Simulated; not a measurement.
**IrO2, one cell by several methods**

```
Ir O
1.0
     4.49900   -0.04499   -0.04499
    -0.04499    4.49900   -0.04499
    -0.03146   -0.03146    3.14600
Ir O
2 4
Direct
  0.00000 0.00000 0.00000
  0.50000 0.50000 0.50000
  0.31100 0.31100 0.00000
  0.18900 0.81100 0.50000
  0.68900 0.68900 0.00000
  0.81100 0.18900 0.50000
```

Atoms are numbered in the order listed.

The cell comes from COD entry 1538153, which wasn't checked; take it as a given geometry. It is an old determination, and later ones may differ. The listed cell was then made from it by scaling, straining or moving an atom.

Spin–orbit coupling is left out, though it moves levels of the heavy atoms by tenths of an eV or more.

All numbers are computed: DFT, PBEsol, PAW with the program's default frozen-core files, scalar-relativistic; DFT, PBEsol, all-electron LAPW, scalar-relativistic.

For PAW: a Γ-centred 8×8×11 k mesh, Fermi–Dirac smearing of 0.05 eV, cutoff 420 eV, no spin polarisation; the PAW files were made with PBE, and the program remakes their frozen cores for this functional. LAPW targets a basis error of 0.5 meV/atom. The runs share mesh, smearing and spin set-up. Plane-wave (PAW) pressures include the program's estimate of the Pulay term.

Stress and pressure are positive in compression.

The change that made this cell: equal xy, yz and zx engineering shear strains of -2 %.

| quantity | PAW | LAPW |
| --- | --- | --- |
| pressure (GPa) | -1.52 | -1.45 |
| stress xx (GPa) | ? | ? |
| stress zz (GPa) | ? | 2.74 |
| stress yz (GPa) | 3.65 | 3.65 |
| stress xz (GPa) | 3.65 | 3.65 |
| stress xy (GPa) | 4.43 | 4.42 |
| force on O3, z (eV/Å) | -0.478 | -0.477 |
| force on O4, x (eV/Å) | 0.399 | 0.402 |

Task: Give the missing entry: row "stress zz (GPa)", column "PAW".

Result: 2.62.

Task: Fill in "LAPW" for the row "stress xx (GPa)".

Result: -3.54.

Task: Give the missing entry: row "stress xx (GPa)", column "PAW".

Result: -3.60.

Of two timed runs behind this (inputs of 6 atoms), the shorter took 10 s of wall time and the longer 5.6 min, on 2 threads of Arm Neoverse V2. Launch command: `dft run input.yaml --threads 2 --pin off --max-ram 8192MiB --backend cpu --events-out ev --progress --plain --runs-dir out`. The hosts were shared, so the times are rough. The program was a development build.
